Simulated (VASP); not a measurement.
Set up this calculation in VASP 6.6.1, as the native input.

```
Task                   : band structure
Functional             : PBE
Dispersion             : D3(BJ)
Potentials or basis    : VASP PAW PBE potentials, release 64 (S, Ga_d)
Cutoff                 : 520 eV
k mesh                 : 12 × 12 × 1
Occupations            : gaussian, width 0.03 eV
Spin                   : spin-orbit coupling, no magnetisation
Dipole correction      : yes
Further INCAR settings : ALGO = Normal; EDIFF = 1e-06; NBANDS = 96
```

The structure of GaS lies in POSCAR:

```
GaS                                     
1.0
    3.5877716479     -0.0000000000      0.0000000000
   -1.7938858239      3.1071013875      0.0000000000
    0.0000000000      0.0000000000     30.4000000000
  S               Ga            
     4     4
Direct
     0.3333333300000021    0.6666666699999979    0.2962212404455522
     0.3333333300000021    0.6666666699999979    0.4487662662083994
     0.6666666699999979    0.3333333300000021    0.5512337337916006
     0.6666666699999979    0.3333333300000021    0.7037787595544407
     0.6666666699999979    0.3333333300000021    0.3322481120036022
     0.6666666699999979    0.3333333300000021    0.4128696539029565
     0.3333333300000021    0.6666666699999979    0.5871303460970435
     0.3333333300000021    0.6666666699999979    0.6677518879963978
```

One way to write it, as run:

INCAR

```
ALGO     = Normal         # electronic algorithm
DIPOL    = 0.5 0.5 0.500
EDIFF    = 1E-6           # SCF threshold, eV
ENCUT    = 520            # plane-wave cutoff, eV
GGA      = PE             # functional
GGA_COMPAT= False        
IDIPOL   = 3            
ISIF     = 2              # what is computed and relaxed
ISMEAR   = 0              # smearing method
IVDW     = 12             # dispersion correction
KPAR     = 4            
LASPH    = True           # aspherical terms in the spheres
LCHARG   = False          # write CHGCAR
LDIPOL   = True         
LORBIT   = 11             # projections on sites
LREAL    = False          # projectors in reciprocal space
LSORBIT  = True           # spin-orbit coupling
LVACPOTAV= True         
LVHAR    = True         
LWAVE    = False          # write WAVECAR
MAGMOM   = 0 0 0 0 0 0 0 0 0 0 0 0 0 0 0 0 0 0 0 0 0 0 0 0 # initial moments
NBANDS   = 96             # bands
NELM     = 80             # most SCF steps
PREC     = Accurate       # precision mode
SIGMA    = 0.03           # smearing width, eV
```

KPOINTS

```
k-points
0
Gamma
  12 12 1
```

KPOINTS_OPT

```
explicit points
67
Reciprocal
 0.0000000000  0.0000000000  0.0000000000 1
 0.0357142900  0.0000000000  0.0000000000 1
 0.0714285700  0.0000000000  0.0000000000 1
 0.1071428600  0.0000000000  0.0000000000 1
 0.1428571400  0.0000000000  0.0000000000 1
 0.1785714300  0.0000000000  0.0000000000 1
 0.2142857100  0.0000000000  0.0000000000 1
 0.2500000000  0.0000000000  0.0000000000 1
 0.2857142900  0.0000000000  0.0000000000 1
 0.3214285700  0.0000000000  0.0000000000 1
 0.3571428600  0.0000000000  0.0000000000 1
 0.3928571400  0.0000000000  0.0000000000 1
 0.4285714300  0.0000000000  0.0000000000 1
 0.4642857100  0.0000000000  0.0000000000 1
 0.5000000000  0.0000000000  0.0000000000 1
 0.4791666700  0.0416666700  0.0000000000 1
 0.4583333300  0.0833333300  0.0000000000 1
 0.4375000000  0.1250000000  0.0000000000 1
 0.4166666700  0.1666666700  0.0000000000 1
 0.3958333300  0.2083333300  0.0000000000 1
 0.3750000000  0.2500000000  0.0000000000 1
 0.3541666700  0.2916666700  0.0000000000 1
 0.3333333300  0.3333333300  0.0000000000 1
 0.3137254900  0.3137254900  0.0000000000 1
 0.2941176500  0.2941176500  0.0000000000 1
 0.2745098000  0.2745098000  0.0000000000 1
 0.2549019600  0.2549019600  0.0000000000 1
 0.2352941200  0.2352941200  0.0000000000 1
 0.2156862700  0.2156862700  0.0000000000 1
 0.1960784300  0.1960784300  0.0000000000 1
 0.1764705900  0.1764705900  0.0000000000 1
 0.1568627500  0.1568627500  0.0000000000 1
 0.1372549000  0.1372549000  0.0000000000 1
 0.1176470600  0.1176470600  0.0000000000 1
 0.0980392200  0.0980392200  0.0000000000 1
 0.0784313700  0.0784313700  0.0000000000 1
 0.0588235300  0.0588235300  0.0000000000 1
 0.0392156900  0.0392156900  0.0000000000 1
 0.0196078400  0.0196078400  0.0000000000 1
 0.0000000000  0.0000000000  0.0000000000 1
 0.0000000000  0.0000000000  0.0000000000 1
 0.0068468500 -0.0034234200  0.0000000000 1
-0.0068468500  0.0034234200  0.0000000000 1
 0.0199699700 -0.0099849800  0.0000000000 1
-0.0199699700  0.0099849800  0.0000000000 1
-0.0000000000  0.0059295400  0.0000000000 1
 0.0000000000 -0.0059295400  0.0000000000 1
-0.0000000000  0.0172945000  0.0000000000 1
 0.0000000000 -0.0172945000  0.0000000000 1
 0.5000000000  0.0000000000  0.0000000000 1
 0.5068468500 -0.0034234200  0.0000000000 1
 0.4931531500  0.0034234200  0.0000000000 1
 0.5199699700 -0.0099849800  0.0000000000 1
 0.4800300300  0.0099849800  0.0000000000 1
 0.5000000000  0.0059295400  0.0000000000 1
 0.5000000000 -0.0059295400  0.0000000000 1
 0.5000000000  0.0172945000  0.0000000000 1
 0.5000000000 -0.0172945000  0.0000000000 1
 0.3333333300  0.3333333300  0.0000000000 1
 0.3401801800  0.3299099100  0.0000000000 1
 0.3264864800  0.3367567500  0.0000000000 1
 0.3533033000  0.3233483500  0.0000000000 1
 0.3133633600  0.3433183100  0.0000000000 1
 0.3333333300  0.3392628700  0.0000000000 1
 0.3333333300  0.3274037900  0.0000000000 1
 0.3333333300  0.3506278300  0.0000000000 1
 0.3333333300  0.3160388300  0.0000000000 1
```

Potentials or basis: VASP PAW PBE potentials, release 64 (S, Ga_d).

Run with:

```sh
$ cat potpaw_PBE.64/S/POTCAR potpaw_PBE.64/Ga_d/POTCAR > POTCAR
$ mpirun -np 4 vasp_ncl > vasp.out
```

It gave:

| Quantity | Value |
| --- | --- |
| Largest force | 0.007 eV/Å |
| Valence electrons inside the program's atomic spheres | S 3.72, 3.73; Ga 11.65 |
| Dispersion energy per atom | -0.241 eV |
| Work function of the upper face | 5.82 eV |
| Work function of the lower face | 5.82 eV |

Run time: 19 min on 4 MPI ranks on Intel(R) Xeon(R) 6975P-C (Granite Rapids) (shared host), peak memory 1.9 GiB a rank.
